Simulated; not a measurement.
# ZnS: a single-point run

The task is a single-point run on ZnS. The structure is shown as the input types it.

The COD entry's cell or inner coordinates are ideal or old and differ from later refinements, so a difference from it is no clean test against experiment.

Computed with an electronic-structure code (density functional or hybrid calculation with the settings of its input, plane waves (as first typed), unless a step's input says otherwise).

4 further runs of the same task are left out: 1 for a known fault of the program, 3 that didn't finish.

## 1. The system as given

It takes space group F-43m (No. 216, cubic). The conventional cell has a = 5.388 Å, b = 5.388 Å, c = 5.388 Å, α = 90.00°, β = 90.00°, γ = 90.00°. Zn (site symmetry -43m) has 4 S at 2.33 Å as nearest neighbours. S (site symmetry -43m) is surrounded by 4 Zn at 2.33 Å.

Coordinates:

```xyz
2
Lattice="0.0000 2.6941 2.6941 2.6941 0.0000 2.6941 2.6941 2.6941 0.0000" Properties=species:S:1:pos:R:3 pbc="T T T"
Zn    1.3470    1.3470    1.3470
S     0.0000    0.0000    0.0000
```

## 2. The calculation

File input.yaml:

```yaml
crystal:
  lattice:
    - [0.0, 2.6940955531, 2.6940955531]
    - [2.6940955531, 0.0, 2.6940955531]
    - [2.6940955531, 2.6940955531, 0.0]
  atoms:
    - { symbol: Zn, position: [0.25, 0.25, 0.25] }
    - { symbol: S, position: [0.0, 0.0, 0.0] }
kpoints:
  mp_grid: { grid: [6, 6, 6] }
hamiltonian:
  xc: pbe
scf:
  occupations: { method: fixed }
  n_extra_bands: 4
  max_iter: 88
output:
  forces: true
  stress: true
  eigenvalues: true
basis:
  ecutrho_ratio: 1
```

Run with:

```
dft run input.yaml --threads 4 --pin off --max-ram 3686MiB --backend cpu --events-out ev --progress --plain --runs-dir out
```

What happens when this is run?

The run converged and reported no error, with warnings (cutoff below recommended). It gives a pressure of 23 GPa, which is large; a structure far from rest gives such values too, whatever the setting.

In the input, basis.ecutrho_ratio is 1. The density grid can't hold the products of the orbitals.

To check: delete basis.ecutrho_ratio (the default then holds).

Run times: of two timed runs behind this (inputs of 2 atoms), the shorter took 0.66 s of wall time and the longer 1 s, on 4 threads of Arm Neoverse N1. Among them: PBE single point, 1 s. The hosts were shared, so the times are rough. The program was a development build.
